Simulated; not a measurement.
Crystal: Mg.

```
Mg
1.0
     3.20930    0.00000    0.00000
    -1.60465    2.77934    0.00000
     0.00000    0.00000    5.21030
Mg
2
Direct
  0.66667 0.33333 0.75000
  0.33333 0.66667 0.25000
```

Base run:

| Quantity | Value |
| --- | --- |
| Program | unnamed code |
| Functional | revPBE |
| Potentials or basis | all-electron LAPW, scalar-relativistic |
| Cutoff | 104 eV (chosen from the basis error) |
| Basis error allowed | 0.001 eV/atom |
| k mesh | 10 × 10 × 5 |
| Occupations | fermi-dirac, width 0.05 eV |
| Spin | no spin polarisation |

Its results: pressure 0.5 GPa.

Task: The run is repeated on the same cell with these changes: functional from revPBE to r2SCAN. What comes out?

Result: Pressure -1.1 GPa.

Cost: of two timed runs behind this (inputs of 2 atoms), the shorter took 3.8 s of wall time and the longer 4.4 s, on one thread of Arm Neoverse V1 or Arm Neoverse V2. The hosts were shared with other jobs. The program was a development build.
